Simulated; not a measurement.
Runs of the program on C. It takes space group R-3m (No. 166, trigonal). Conventional cell: a = 2.466 Å, b = 2.466 Å, c = 24.848 Å, α = 90.00°, β = 90.00°, γ = 120.00°. Around C (site symmetry 3m) lie 3 C at 1.42 Å. Around C (site symmetry 3m) lie 3 C at 1.42 Å. This isn't the form of C at room conditions, which is graphite.

```tsv
task	level	cutoff (eV)	basis error allowed	gap on the mesh (eV)	pressure (GPa)	V0 of scaled cells (Å³/atom)	B0 (GPa)
band structure	PBEsol	479	0.002 eV/atom	0.19	-2.1	-	-
equation of state	LDA	-	0.002 eV/atom	-	-	(b)	236
band structure	r2SCAN	478	0.002 eV/atom	0.20	(a)	-	-
single point	PBEsol	525	0.001 eV/atom	0.19	-2.1	-	-
equation of state	PBEsol	-	0.001 eV/atom	-	-	10.81	228
```

Alike in all rows: potentials or basis all-electron LAPW, scalar-relativistic; no spin polarisation; cell as given; k mesh 12 × 12 × 12; smearing fermi-dirac 0.05 eV.

Estimate the missing entries.

(a) -3.2; (b) 10.62.

Caveats: the mesh misses the band edges, which the band path finds closer together (some runs); the cell was scaled at fixed shape and fractional positions, which overstates the stiffness of a crystal with free parameters, most of all of layers and chains (some runs).

Wall times with 4 atoms in the input: r2SCAN band structure, 33 s; PBEsol band structure, 34 s; PBEsol single point, 35 s; LDA equation of state, 2.6 min; PBEsol equation of state, 4.3 min. They ran on 2 threads of various Arm Neoverse and Intel Xeon processors. The times give a sense of scale, and aren't a controlled comparison. The hosts were shared with other jobs. The program was a development build.
